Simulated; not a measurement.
Does relaxation matter for the field gradients of KPO3?

Start: an entry of the Crystallography Open Database (COD), atoms as given.

```cif
data_KPO3
_symmetry_space_group_name_H-M 'Pnma'
_symmetry_Int_Tables_number 62
_cell_length_a 4.5400
_cell_length_b 5.8900
_cell_length_c 12.8000
_cell_angle_alpha 90.000
_cell_angle_beta 90.000
_cell_angle_gamma 90.000
loop_
_atom_site_label
_atom_site_type_symbol
_atom_site_symmetry_multiplicity
_atom_site_Wyckoff_symbol
_atom_site_fract_x
_atom_site_fract_y
_atom_site_fract_z
K K 4 c 0.2753 0.2500 0.1018
P P 4 c 0.8184 0.7500 0.1774
O9 O 4 c 0.1450 0.7500 0.2140
O13 O 8 d 0.7500 0.5380 0.1200
```

One atom of each set is listed.

All values are calculated (DFT, PBE, plane waves and PAW, scalar-relativistic, 420 eV cutoff, Γ-centred 5×4×2 k-points, Fermi–Dirac smearing 0.02 eV), not measured.

The largest force at the start is 2.3 eV/Å. Relaxing the ions at fixed cell moves them by 0.157 Å at most (atom 2, K) and 0.098 Å rms. End positions:

K (0.2716, 0.2500, 0.0896)
P (0.8181, 0.7500, 0.1736)
O9 (0.1630, 0.7500, 0.2113)
O13 (0.7625, 0.5303, 0.1174)

```csv
site,moved (Å),first shell before,first shell after,V_zz before (10²¹ V/m²),η before
K,0.157,8 O at 2.75–3.33 Å,8 O at 2.80–3.37 Å,2.31,0.82
P,0.049,4 O at 1.48–1.60 Å,4 O at 1.50–1.64 Å,-7.58,0.71
O9,0.089,"2 P at 1.56–1.60 Å, angle 137°","2 P at 1.63–1.64 Å, angle 133°",12.91,0.38
O13,0.080,1 P at 1.48 Å,1 P at 1.50 Å,7.13,0.21
```

Q: What are V_zz and η after the relaxation?

A: 

```csv
site,V_zz after,η after,change of V_zz
K,1.77,0.94,-0.54
P,-7.94,0.56,-0.36
O9,13.40,0.51,+0.49
O13,8.04,0.19,+0.91
```

The largest change of V_zz is on O13, from 7.13 to 8.04. In per cent, |V_zz| changes by -24 on K, +5 on P, +4 to +13 on O (all sites that start above 0.5). Where |V_zz| stays above 0.1, η moves most on P, from 0.71 to 0.56.

Time and hardware: of two timed runs behind this (inputs of 20 atoms), the shorter took 43 s of wall time and the longer 3 min, on one thread of Intel Xeon Platinum 8375C (Ice Lake). Launch command: `dft run input.yaml --threads 1 --pin off --max-ram 3072MiB --backend cpu --events-out ev --progress --plain --runs-dir out`. The hosts were shared, so the times are rough. The program was a development build.
